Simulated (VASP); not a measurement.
Here is a VASP 6.6.1 calculation.

File INCAR:

```
SYSTEM = GaSe
ALGO = Normal ; DIPOL = 0.5 0.5 0.500
EDIFF = 1E-8 ; ENCUT = 750
GGA = PE ; IDIPOL = 3
ISIF = 2 ; ISMEAR = 0
LASPH = .TRUE. ; LCHARG = .FALSE.
LDIPOL = .TRUE. ; LREAL = .FALSE.
LVACPOTAV = .TRUE. ; LVHAR = .TRUE.
LWAVE = .FALSE. ; NBANDS = 31
NELM = 120 ; PREC = Accurate
SIGMA = 0.05
```

File KPOINTS:

```
k-points
0
G
  11 11 1
  0 0 0
```

POSCAR

```
GaSe
1.0
    3.7420000000      0.0000000000      0.0000000000
   -1.8710000000      3.2406670600      0.0000000000
    0.0000000000      0.0000000000     26.7757000000
Se Ga
2 2
Direct
    0.3333333333      0.6666666667      0.4108202587
    0.3333333333      0.6666666667      0.5891797413
    0.6666666667      0.3333333333      0.4565991926
    0.6666666667      0.3333333333      0.5434008074
```

Potentials or basis: VASP PAW PBE potentials, release 64 (Se, Ga_d).

Run with:

```console
$ cat potpaw_PBE.64/Se/POTCAR potpaw_PBE.64/Ga_d/POTCAR > POTCAR
$ mpirun -np 1 vasp_std > vasp.out
```

(1) Estimate the ionisation potential of the upper face.

(2) Predict the largest force.

(3) Predict the band gap on the k mesh.

Answers

(1) 5.96 eV.

(2) 1.259 eV/Å.

(3) 2.39 eV, indirect (least direct gap 2.48 eV).

The PBE single point behind this (4 atoms in its input) took 7.9 min (wall time) on one MPI rank of Intel Xeon 6975P-C (Granite Rapids). The host was shared, so the time is rough.
